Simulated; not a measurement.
**Screening insulators for a gate stack**

Plane-wave DFT, PBE, scalar-relativistic PAW potentials, cutoff 420 eV, no spin-orbit coupling; no spin polarisation. Relaxed crystals; ε∞, Born charges and zone-centre modes by linear response, the static permittivity ε0 as ε∞ plus the sum over polar modes (harmonic, 0 K, means of the diagonal; stability checked at Γ only), gaps on the k mesh. A strong mode gives over 5 % of ε0 − ε∞.

| crystal | k mesh | gap (eV) | ε∞ | largest Born charge (e) | lowest strong polar mode (cm⁻¹) | ε0 |
| --- | --- | --- | --- | --- | --- | --- |
| BN (F-43m) | 12×12×12 | 4.46 | 4.61 | 1.91 | 1026 | 7.0 |
| Si₃N₄ (P6_3/m) | 6×6×8 | 4.27 | 4.28 | 3.37 | 356 | 8.2 |
| MgO (Fm-3m) | 10×10×10 | 4.46 | 3.24 | 2.00 | 365 | 11.2 |
| Si₂N₂O (Cmc2_1) | 6×6×6 | 4.91 | 3.38 | 3.34 | 353 | 6.3 |

The lattice part ε0 − ε∞ is a sum over polar modes of terms that go as (mode charge)²/(Mω² V), with M the moving mass and V the cell volume. Mω² is the mode's spring constant, so weak springs, large Born charges and dense packing raise it. It is largest in MgO (Fm-3m) (8.0), although Si₂N₂O (Cmc2_1) has the lowest strong polar mode: the modes near it give only 9 % of that crystal's lattice part, and charges and cell volume count as much as frequency.

Question: How thick may each film be at an equivalent oxide thickness of 1 nm, and which holds back direct tunnelling best?

Answer: A film of permittivity κ = ε0 and thickness t has the capacitance of SiO₂ (κ = 3.9) of thickness t × 3.9/κ, so t = κ/3.9 nm: BN (F-43m) 1.8 nm, Si₃N₄ (P6_3/m) 2.1 nm, MgO (Fm-3m) 2.9 nm, Si₂N₂O (Cmc2_1) 1.6 nm. The tunnelling current falls as exp(−2t√(2m*Φ)/ħ), so at fixed capacitance the exponent goes as κ√(m*Φ). Band offsets and tunnelling masses weren't computed; with a barrier in proportion to the gap and equal masses the measure is κ√E_g: MgO (Fm-3m) 24, Si₃N₄ (P6_3/m) 17, BN (F-43m) 15, Si₂N₂O (Cmc2_1) 14. By it MgO (Fm-3m) leads, with the highest κ too. A real choice also needs offsets of over 1 eV to both bands of the channel, stability against it, and few traps; Kohn–Sham gaps are too small and ε∞ somewhat too large, and films are often amorphous or of another phase.

Cost: about 27 core-minutes for the runs cited, on Intel Xeon Platinum 8259CL (Skylake/Cascade Lake), AMD EPYC 9R45 (Zen 5), Intel Xeon Platinum 8488C (Sapphire Rapids) and other processors (shared hosts).